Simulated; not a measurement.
The calculation used DFT PBE, scalar-relativistic, plane waves, PAW, and for the lanthanide a 4f-in-core norm-conserving potential. Cutoff 690 eV, Γ-centred meshes of about 0.25 Å⁻¹ or finer for metals and 0.3 Å⁻¹ for insulators (2π included), Gaussian smearing. No spin polarisation.

Relaxed structures of HoAu₄, with energies over the first row. Coordination counts all near atoms (those within 1.25 times the shortest distance at each site; a plus sign parts nearer from farther groups; a slash parts the counts of unlike sites).

```
#    form             sites  V (Å³/atom)   coordination  ΔE (meV/atom)
1    Immm      Ho 2a; Au 8l         22.4  Ho 12, Au 5+3              0
2  I4/mmm  Ho 2a; Au 4e, 4d         21.1   Ho 8, Au 8/9             15
```

A further structure, relaxed alike:

Space group I4/m (No. 87). a = 6.774 Å, b = 6.774 Å, c = 4.215 Å, α = 90.00°, β = 90.00°, γ = 90.00°
| atom | site | symmetry | x | y | z |
| --- | --- | --- | --- | --- | --- |
| Ho | 2a | 4/m.. | 0.0000 | 0.0000 | 0.0000 |
| Au | 8h | m.. | 0.1992 | 0.4008 | 0.0000 |

Question: Place it among the others.

Answer: It is the lowest, 149 meV/atom below row 1, with space group I4/m (No. 87) and 19.3 Å³/atom. Counting all near atoms, this cell has Ho 12, Au 12 and row 1 has Ho 12, Au 5+3. Around Ho lie 12 Au at 3.01–3.03 Å and 2 Ho at 4.21 Å; Au has 9 Au at 3.00–3.03 Å and 3 Ho at 3.01–3.03 Å.

The k mesh leaves some 4 meV/atom of noise in the energy of each metallic cell. Spin–orbit coupling, which can matter for Au, is left out. With atoms moved at random, the further cell came back. Row 1 and row 2 had no clear such test and can be saddle points. The further cell has the structure into which a cell as deposited in COD relaxes. Some structure types and database cells were kept out of the candidates from the start, so a known form may be missing.

The lanthanide is trivalent by construction, without f bands, f moments or other valences.

Wall times, where recorded: PBE cell relaxation (5 runs, 5 atoms), 2.8 to 8.3 min each on one thread; PBE phonon run, 40 min on 3 threads. They ran on Arm Neoverse V1. Launch command of the longest: `dft run input.yaml --threads 3 --pin off --max-ram 8448MiB --backend cpu --events-out ev --progress --plain --runs-dir out`. This isn't a like-for-like benchmark. The hosts were shared, and the program was a development build.
